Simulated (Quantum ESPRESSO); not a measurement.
## CeO2: dielectric tensor with PBE

Crystal: CeO2.

```
Ce O
1.0
     0.00000    2.70365    2.70365
     2.70365    0.00000    2.70365
     2.70365    2.70365    0.00000
Ce O
1 2
Direct
  0.00000 0.00000 0.00000
  0.75000 0.75000 0.75000
  0.25000 0.25000 0.25000
```

```
Program             : Quantum ESPRESSO 7.5
Task                : dielectric tensor
Functional          : PBE
Potentials or basis : JTH 2.0 PBE
Cutoff              : 707 eV
Density cutoff      : 4245 eV
k mesh              : 6 × 6 × 6
Occupations         : fermi-dirac, width 0.05 eV
Spin                : collinear spin, ferromagnetic start
Starting moments    : [1.0, 0.0, 0.0] μB
Mixing beta         : 0.3
Most SCF iterations : 120
SCF threshold       : 6e-10 Ry
```

```json
{
 "Pressure": "8.7 GPa",
 "Band gap on the k mesh": "2.07 eV, indirect (least direct gap 2.15 eV)",
 "Net moment": "0.00 μB per cell",
 "Absolute moment": "0.00 μB per cell",
 "Valence electrons inside the program's atomic spheres": "Ce 7.14; O 6.21",
 "Electronic dielectric tensor (diagonal)": "7.84",
 "Born charges (mean of the diagonal)": "Ce +5.78; O -2.88 e"
}
```

Levels at points of the mesh, in eV from the valence-band top:
Spin up:
```
             k point  band 8  band 9  band 10  band 11  band 12  band 13  band 14  band 15  band 16  band 17
  (0.00, 0.00, 0.00)   -3.79   -3.79    -0.48    -0.48    -0.48     2.40     2.40     2.40     2.64     3.06
 (0.00, 0.00, -0.50)   -2.91   -1.14    -1.12    -0.67    -0.67     2.07     2.25     2.25     2.41     2.91
(0.00, -0.50, -0.50)   -1.06   -1.06    -0.71    -0.71    -0.48     2.11     2.21     2.21     2.38     2.71
```
Spin down:
| k point | band 9 | band 10 | band 11 | band 12 | band 13 | band 14 | band 15 | band 16 |
| --- | --- | --- | --- | --- | --- | --- | --- | --- |
| (0.00, 0.00, 0.00) | -3.79 | -0.48 | -0.48 | -0.48 | 2.40 | 2.40 | 2.40 | 2.64 |
| (0.00, 0.00, -0.50) | -1.14 | -1.12 | -0.67 | -0.67 | 2.07 | 2.25 | 2.25 | 2.41 |
| (0.00, -0.50, -0.50) | -1.06 | -0.71 | -0.71 | -0.48 | 2.11 | 2.21 | 2.21 | 2.38 |

Electronic dielectric tensor:
```
7.84 0.00 0.00
0.00 7.84 0.00
0.00 0.00 7.84
```

Born effective charge tensors (e):
atom 1, Ce
```
5.78 0.00 0.00
0.00 5.78 0.00
0.00 0.00 5.78
```
atom 2, O
```
-2.88  0.00  0.00
 0.00 -2.88  0.00
 0.00  0.00 -2.88
```
atom 3, O
```
-2.88  0.00  0.00
 0.00 -2.88  0.00
 0.00  0.00 -2.88
```

Run time: 7.9 min on 1 thread of Arm Neoverse V2, with other jobs on the host, peak memory 0.37 GiB.

Caveat: the cell is more than 3 GPa from zero pressure, which shifts response properties; the magnetic or orbital state may not be the lowest; on a mesh that holds Γ this program's dielectric tensor can be off by some percent beyond the error of the mesh; spin-orbit coupling is left out, which moves the levels of the heavy elements; without U or exact exchange the f levels are misplaced, which can shift volumes. A k mesh can miss the band edges.
